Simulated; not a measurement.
Ti, DFT, r2SCAN, all-electron PAW with datasets made for the crystal, scalar-relativistic, run on 1 thread of Arm Neoverse V2 on a shared host.

The cell is the one relaxed in the Materials Project (mp-73), not relaxed further here; entries there can be hypothetical.

Command: `dft run input.yaml --threads 1 --pin off --max-ram 2048MiB --backend cpu --events-out ev --progress --plain --runs-dir out`

```yaml
crystal:
  lattice:
    - [-1.6258179727, 1.6258179727, 1.6258179727]
    - [1.6258179727, -1.6258179727, 1.6258179727]
    - [1.6258179727, 1.6258179727, -1.6258179727]
  atoms:
    - { symbol: Ti, position: [0.0, 0.0, 0.0] }
kpoints:
  mp_grid: { grid: [18, 18, 18] }
  band_path:
    path:
      - [0.0, 0.0, 0.0]
      - [0.5, -0.5, 0.5]
      - [0.0, 0.0, 0.5]
      - [0.0, 0.0, 0.0]
      - [0.25, 0.25, 0.25]
      - [0.5, -0.5, 0.5]
      - [0.25, 0.25, 0.25]
      - [0.0, 0.0, 0.5]
    npoints: 8
scf:
  occupations: { method: fermi_dirac, width: 0.05 }
hamiltonian:
  xc: r2scan
  pseudopotentials: { kind: all_electron, datasets: crystal }
output:
  forces: true
  stress: true
  eigenvalues: true
  efg: { contact_densities: true }
```

(1) How large is the problem that the program sets up?

(2) About how long does it take?

(3) And the same cell and mesh by full-potential LAPW, asked for forces, stress, eigenvalues, populations, dos and the same band path, on the same hardware?

(4) And the same cell and mesh by PAW (frozen-core files), asked for forces, stress, eigenvalues, efg, populations, bader, dos, write_density, write_potential, elf and the same band path, on the same hardware?

## Answers

(1) 195 irreducible k-points, 135 plane waves at Γ, 11 bands.

(2) 9.3 s of wall time for 8 SCF iterations. Times on shared machines scatter by tens of per cent.

(3) 9.6 s.

(4) 10 s.
